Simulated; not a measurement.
Input and command of a calculation (plane waves; scalar-relativistic PAW potentials unless the input names others):

```yaml
crystal:
  lattice:
    - [6.074925513, 0.0, 0.0]
    - [0.0, 3.7347450291, 0.0]
    - [0.0, 0.0, 7.2475458483]
  atoms:
    - { symbol: Ca, position: [0.2558096685, 0.25, 0.9050641336] }
    - { symbol: Ca, position: [0.7441903315, 0.75, 0.0949358664] }
    - { symbol: Ca, position: [0.7558096685, 0.25, 0.5949358664] }
    - { symbol: Ca, position: [0.2441903315, 0.75, 0.4050641336] }
    - { symbol: F, position: [0.4991104768, 0.25, 0.1508119801] }
    - { symbol: F, position: [0.5008895232, 0.75, 0.8491880199] }
    - { symbol: F, position: [0.9991104768, 0.25, 0.3491880199] }
    - { symbol: F, position: [0.0008895232, 0.75, 0.6508119801] }
    - { symbol: F, position: [0.6370391676, 0.75, 0.4144456239] }
    - { symbol: F, position: [0.3629608324, 0.25, 0.5855543761] }
    - { symbol: F, position: [0.1370391676, 0.75, 0.0855543761] }
    - { symbol: F, position: [0.8629608324, 0.25, 0.9144456239] }
basis:
  ecutwfc: 420
  ecutrho_ratio: 1
kpoints:
  mp_grid: { grid: [4, 6, 4] }
hamiltonian:
  xc: pbe
scf:
  occupations: { method: gaussian, width: 0.02 }
  max_iter: 80
output:
  forces: true
  eigenvalues: true
  stress: true
```

```bash
dft run input.yaml --threads 2 --pin off --max-ram 5120MiB --backend cpu --events-out ev --progress --plain --runs-dir out
```

Abridged log:
```
Basis set: ecut = 420 eV, 3197 PW (Γ), exchange–correlation on 64×40×80 points (8 copies of the dense FFT grid, shifted against one another)
Bands: 60, of which v1, the nominal top of the filled ones, is band 48 counted from 1 (47 counted from 0)
Symmetry: 8 space group operations
k-points: 36 of 96
SCF iter   1: F=—  HF=-13760.186638 eV  |F-HF|=—  |Δ(HF+E_count)|=         —  Δρ=3.74e-3  dr2=8.66e-3  ethr=1.77e-3  ⟨swp⟩=10.8  Hψ=10817  notcnv=0  defer=1
SCF iter   2: F=—  HF=-13760.191329 eV  |F-HF|=—  |Δ(HF+E_count)|=   4.69e-3  Δρ=2.05e-3  dr2=1.87e-3  ethr=9.02e-6  ⟨swp⟩=2.5  Hψ=4271  notcnv=0  defer=266
SCF iter   3: F=—  HF=-13760.192668 eV  |F-HF|=—  |Δ(HF+E_count)|=   1.34e-3  Δρ=9.57e-4  dr2=3.85e-4  ethr=1.94e-6  ⟨swp⟩=2.0  Hψ=2924  notcnv=0  defer=122
automatic band count: iteration 3 solves 56 bands in place of 60: the levels show a gap, and the empty bands left out lie too high to hold charge; the band table lists the bands solved (type scf.n_extra_bands for more)
SCF iter   4: F=—  HF=-13760.193392 eV  |F-HF|=—  |Δ(HF+E_count)|=   7.25e-4  Δρ=1.22e-4  dr2=2.17e-5  ethr=4.01e-7  ⟨swp⟩=2.0  Hψ=3642  notcnv=0  defer=122
SCF iter   5: F=—  HF=-13760.188110 eV  |F-HF|=—  |Δ(HF+E_count)|=   5.28e-3  Δρ=1.45e-4  dr2=1.45e-5  ethr=2.26e-8  ⟨swp⟩=3.8  Hψ=5636  notcnv=0  defer=122
SCF iter   6: F=—  HF=-13760.188114 eV  |F-HF|=—  |Δ(HF+E_count)|=   4.02e-6  Δρ=6.86e-5  dr2=2.84e-6  ethr=1.51e-8  ⟨swp⟩=2.0  Hψ=3214  notcnv=0  defer=122
SCF iter   7: F=—  HF=-13760.188117 eV  |F-HF|=—  |Δ(HF+E_count)|=   2.76e-6  Δρ=4.67e-5  dr2=1.77e-6  ethr=2.96e-9  ⟨swp⟩=2.0  Hψ=3622  notcnv=0  defer=122
SCF iter   8: F=-13760.188117 eV  HF=-13760.188117 eV  |F-HF|=1.99e-9  |Δ(HF+E_count)|=   1.92e-8  Δρ=9.89e-6  dr2=6.27e-8  ethr=1.04e-10  ⟨swp⟩=9.7  Hψ=9949  notcnv=0
SCF 1 converged in 8 iterations: F = -13760.188117 eV  dr2 = 6.27e-8
SCF converged after 8 iterations
Free energy (F): -13760.188117 eV
Harris-Foulkes:  -13760.188117 eV  (|F-HF|=1.99e-9)
Internal energy: -13760.188117 eV  (E = F + TS)
E sigma→0 (E₀):  -13760.188117 eV
Fermi energy:    6.810762 eV
--- Forces (eV/Å), atoms counted from 1 ---
  atom   1  Ca     0.03821341     0.00000000     0.07068519
  atom   2  Ca    -0.03821341     0.00000000    -0.07068519
  atom   3  Ca     0.03821341     0.00000000    -0.07068519
  atom   4  Ca    -0.03821341     0.00000000     0.07068519
  atom   5  F     -0.01237162     0.00000000     0.08521607
  atom   6  F      0.01237162     0.00000000    -0.08521607
  atom   7  F     -0.01237162     0.00000000    -0.08521607
  atom   8  F      0.01237162     0.00000000     0.08521607
  atom   9  F      0.06586674     0.00000000    -0.28064522
  atom  10  F     -0.06586674     0.00000000     0.28064522
  atom  11  F      0.06586674     0.00000000     0.28064522
  atom  12  F     -0.06586674     0.00000000    -0.28064522
--- Stress (GPa, compression-positive) ---
       -7.166117       0.000000       0.000000
        0.000000      -7.080266       0.000000
        0.000000       0.000000      -6.840572
  P = ⅓ Tr σ = -7.0290 GPa (-70.290 kbar)
```

What should be changed?

The fault is a density cutoff too low for products of the waves, which reach up to 4 times the waves' cutoff (basis.ecutrho_ratio: not typed → 1, the first being the value of the sound run). Setting it back cures it. The log, from which this was withheld above, says: «Warning: basis.ecutrho_ratio = 1 (ecutrho = 420 eV) is below the records' recommended 1680 eV» «settings of this run that can trade accuracy for cost: basis.ecutrho_ratio < 4. Do not mix this run's numbers with those of runs without the same settings; the input reference describes each key» The run converged all the same, with an energy at zero smearing 138 meV/atom below the reference's, pressure -7.03 GPa, largest force 0.288 eV/Å, gap on the mesh 7.01 eV, so convergence alone doesn't show that an input is right. A reference run on usual settings, whose relaxation ended at this geometry, converged, and the end of its own relaxation has pressure -2.84 GPa, largest force 0.007 eV/Å, gap on the mesh 7.07 eV (its cell was held, or driven to that pressure on purpose).

It took 15 s on 2 threads of Arm Neoverse V1, with other jobs on the host, peak memory 0.56 GiB.